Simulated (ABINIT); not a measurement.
Crystal: ScS.

```
Sc S
1.0
     0.00000    2.58300    2.58300
     2.58300    0.00000    2.58300
     2.58300    2.58300    0.00000
Sc S
1 1
Direct
  0.50000 0.50000 0.50000
  0.00000 0.00000 0.00000
```

Base run:

* Program: ABINIT 10.8.3 (patched build)
* Functional: revPBE
* Potentials or basis: JTH PAW PBE v2.0
* Cutoff: 544 eV
* k mesh: 9 × 9 × 9
* Occupations: fermi-dirac, width 0.05 eV
* Spin: no spin polarisation

Its results: band gap on the k mesh none (metal or under the smearing width); pressure 5.1 GPa.

Problem. The run is repeated on the same cell with these changes: functional from revPBE to SOGGA. What comes out?

Solution. Band gap on the k mesh none (metal or under the smearing width); pressure -2.3 GPa.

SOGGA binds more tightly than revPBE, so the same cell stands under less pressure.

Caveats: the PAW data sets were made with another functional, which shifts forces and pressure a little.

Wall time of the runs with 2 atoms in the input: revPBE band structure, 67 s; SOGGA band structure, 92 s. They ran on one thread of Arm Neoverse V1. Launch command: `abinit run.abi > log 2>&1`. Each time covers all that its run computed. The hosts were shared, so the times are rough.
